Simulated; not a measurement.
K₂PbS₂O₈: do the settings matter for the field gradients?

This input was run with an electronic-structure code:

```yaml
crystal:
  lattice:
    - [2.7381878567, 1.5808934961, 6.8670744455]
    - [-2.7381878567, 1.5808934961, 6.8670744455]
    - [0.0, -3.1617869923, 6.8670744455]
  atoms:
    - { symbol: K, position: [0.7984855544, 0.7984855544, 0.7984855544] }
    - { symbol: K, position: [0.2015144456, 0.2015144456, 0.2015144456] }
    - { symbol: Pb, position: [0.0, 0.0, 0.0] }
    - { symbol: S, position: [0.5971010765, 0.5971010765, 0.5971010765] }
    - { symbol: S, position: [0.4028989235, 0.4028989235, 0.4028989235] }
    - { symbol: O, position: [0.6691737421, 0.6691737421, 0.6691737421] }
    - { symbol: O, position: [0.3308262579, 0.3308262579, 0.3308262579] }
    - { symbol: O, position: [0.7209140395, 0.274831328, 0.7209140395] }
    - { symbol: O, position: [0.274831328, 0.7209140395, 0.7209140395] }
    - { symbol: O, position: [0.7209140395, 0.7209140395, 0.274831328] }
    - { symbol: O, position: [0.2790859605, 0.725168672, 0.2790859605] }
    - { symbol: O, position: [0.2790859605, 0.2790859605, 0.725168672] }
    - { symbol: O, position: [0.725168672, 0.2790859605, 0.2790859605] }
kpoints:
  mp_grid: { grid: [2, 2, 2] }
scf:
  occupations: { method: fermi_dirac, width: 0.02 }
hamiltonian:
  xc: pbe
  pseudopotentials: { kind: paw }
  dispersion: d4
output:
  forces: true
  stress: true
  populations: true
  efg:
    quadrupole_moments_barn: { K: 0.0603, S: -0.0694, O: -0.02558 }
    contact_densities: true
```

It converged. Of its output the block on the nuclei alone is shown, without the SCF iterations, energies, forces and stress (one atom of each set):

```
--- PAW observables at the nuclei: V_zz in 10²¹ V/m², potentials from the cell's mean, atoms counted from 1 ---
  atom   1  K  V_zz =    -0.422613   η = 0.0000   by run symmetry: allowed   C_q = -0.6162 MHz
            electrostatic potential = -2067.751095 V   contact ρ = 34766.558644 e/Å³
  atom   3  Pb V_zz =   -16.610673   η = 0.0000   by run symmetry: allowed
            electrostatic potential = -17474.956170 V   contact ρ = 16532943.082920 e/Å³
  atom   4  S  V_zz =    -0.612999   η = 0.0000   by run symmetry: allowed   C_q = +1.0287 MHz
            electrostatic potential = -1626.728481 V   contact ρ = 19755.315145 e/Å³
  atom   6  O  V_zz =   +13.073615   η = 0.0000   by run symmetry: allowed   C_q = -8.0863 MHz
            electrostatic potential = -622.255433 V   contact ρ = 2158.436493 e/Å³
  atom   8  O  V_zz =   +13.227370   η = 0.1022   by run symmetry: allowed   C_q = -8.1814 MHz
            electrostatic potential = -622.093481 V   contact ρ = 2158.148062 e/Å³
```

Question: Can these gradients be trusted, and how do they compare with a run on standard settings?

Answer: Not as converged values. Against the standard input the change is `hamiltonian.dispersion`: not typed → d4; `kpoints.mp_grid.grid`: [5, 5, 5] → [2, 2, 2]. A site carries the number of its first atom; V_zz in 10²¹ V/m².

| site | V_zz standard | η standard | V_zz here | η here |
| --- | --- | --- | --- | --- |
| K | -0.44 | 0.00 | -0.42 | 0.00 |
| Pb | -17.31 | 0.00 | -16.61 | 0.00 |
| S | -0.68 | 0.00 | -0.61 | 0.00 |
| O6 | 13.06 | 0.00 | 13.07 | 0.00 |
| O8 | 13.24 | 0.10 | 13.23 | 0.10 |

The largest change of V_zz is on Pb, from -17.31 to -16.61. In per cent, |V_zz| changes by -4 on Pb, -10 on S, 0 on O (all sites that start above 0.5). The dispersion term itself leaves the density as it is. In the changed run the k-mesh is coarser than the standard one, so its values aren't converged ones.

On the reference run: Spin–orbit coupling is left out, which by the program's warning shifts gradients at and beside heavy atoms such as Pb by some per cent, and by up to a factor of two. The database positions were far from equilibrium, so the relaxed structure may not be the compound's real one.

Of two timed runs behind this (inputs of 13 atoms), the shorter took 7.3 s of wall time and the longer 55 s, on one thread of Arm Neoverse V2. Launch command: `dft run input.yaml --threads 1 --pin off --max-ram 2560MiB --backend cpu --events-out ev --progress --plain --runs-dir out`. The hosts were shared, so the times are rough. The program was a development build.
